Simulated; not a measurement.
# Relaxing CsO

**What was measured.** A cell as deposited of orthorhombic CsO (space group Immm), temperature not stated, from the Crystallography Open Database (1963), has axes, shortest first, 4.322, 6.430, 7.517 Å and 26.11 Å³/atom.

Computed with an electronic-structure code (plane waves, PAW, 420 eV cutoff): PBEsol, scalar-relativistic, no spin polarisation, Γ-centred 8×8×8 mesh, 0.05 eV Gaussian smearing; PAW files: the program's generated set soft_2.

The chain of runs began from a cell as deposited in COD, expanded in volume.

The first cell, 1 % over the database's volume:

```xyz
4
Lattice="-2.1682 3.2257 3.7710 2.1682 -3.2257 3.7710 2.1682 3.2257 -3.7710" Properties=species:S:1:pos:R:3 pbc="T T T"
Cs    0.0000    0.0000    1.8855
Cs    0.0000    0.0000    5.6565
O     0.0000    3.9998    0.0000
O     0.0000    2.4515    0.0000
```

The runs in order:

```
run   level  k-mesh                    kind  V (Å³/atom)  P (GPa)  E − E(final) (meV/atom)  gap on the mesh (eV)
  1  PBEsol   8×8×8  cell and atoms relaxed        25.28      0.0                      0.0                  1.74
```

The final structure (symmetry read at 0.01 Å). Symmetry: Immm, No. 71, orthorhombic system. The conventional cell has a = 4.272 Å, b = 6.365 Å, c = 7.439 Å, α = 90.00°, β = 90.00°, γ = 90.00°. Around Cs (site symmetry mm2) lie 6 O at 2.91 to 3.09 Å. Around O (site symmetry m2m) lie 1 O at 1.48 Å. (Shells end 15 % past the nearest neighbour.)

At the final geometry the gap, band path included, is 1.72 eV. The equation of state gives B0 = 25 GPa. Against the elements' standard states, run alike and uncorrected, the formation energy is -1.10 eV/atom. The runs in the table took roughly 3 core-minutes.

**Comparison.** The computed cell (4.272, 6.365, 7.439 Å, 25.28 Å³/atom) differs from the database's by −3.2 % in volume, about −1.1 % in length. That is a large miss for PBEsol, or the entry is off.

Semilocal functionals underestimate band gaps, commonly by a third or more. Scalar-relativistic only: spin–orbit splittings of the heavy atoms' levels are missing.
